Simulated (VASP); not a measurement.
**MgAl2C2 in VASP: the effect of functional**

Crystal: MgAl2C2.

```xyz
5
Lattice="3.3770 0.0000 0.0000 -1.6885 2.9246 0.0000 0.0000 0.0000 5.8170" Properties=species:S:1:pos:R:3 pbc="T T T"
Al    1.6885    0.9749    3.6222
Al    0.0000    1.9497    2.1948
Mg    0.0000    0.0000    0.0000
C     1.6885    0.9749    1.5438
C     0.0000    1.9497    4.2732
```

Alike in all runs:

```yaml
Program: VASP 6.6.1
Task: band structure
Cutoff: 520 eV
k_mesh: 7 × 7 × 4
Occupations: fermi-dirac, width 0.05 eV
Spin: no spin polarisation
```

| functional | potentials or basis | gap on the mesh (eV) |
| --- | --- | --- |
| LDA | VASP PAW LDA potentials, release 64 (Al, Mg, C) | 1.62 |
| PBE | VASP PAW PBE potentials, release 64 (Al, Mg, C) | 1.65 |
| PBEsol | VASP PAW PBE potentials, release 64 (Al, Mg, C) | 1.58 |
| RPBE | VASP PAW PBE potentials, release 64 (Al, Mg, C) | 1.67 |
| revPBE | VASP PAW PBE potentials, release 64 (Al, Mg, C) | 1.66 |
| BLYP | VASP PAW PBE potentials, release 64 (Al, Mg, C) | 1.94 |
| AM05 | VASP PAW PBE potentials, release 64 (Al, Mg, C) | 1.56 |
| PW91 | VASP PAW PBE potentials, release 64 (Al, Mg, C) | 1.69 |
| r2SCAN | VASP PAW PBE potentials, release 64 (Al, Mg, C) | ? |
| SCAN | VASP PAW PBE potentials, release 64 (Al, Mg, C) | 1.99 |
| TPSS | VASP PAW PBE potentials, release 64 (Al, Mg, C) | 1.65 |
| TB-mBJ | VASP PAW PBE potentials, release 64 (Al, Mg, C) | 2.42 |

What does the run with functional r2SCAN give?

gap on the mesh 2.06 eV.

Caveats: forces of over 1 eV/Å show positions far from the minimum, so gaps and moduli don't describe the material at rest (some runs).

A k mesh can miss the band edges.

Cost: 12 timed runs behind this (inputs of 5 atoms) needed 52 s to 4.4 min of wall time each (median 70 s), on one MPI rank of Intel Xeon Platinum 8488C (Sapphire Rapids). Among them: LDA band structure, 52 s; PBE band structure, 54 s; revPBE band structure, 57 s; BLYP band structure, 87 s; TPSS band structure, 3.8 min; r2SCAN band structure, 4.4 min. Launch command: `mpirun -np 1 vasp_std > vasp.out`. Each time covers all that its run computed. The hosts were shared, so the times are rough.
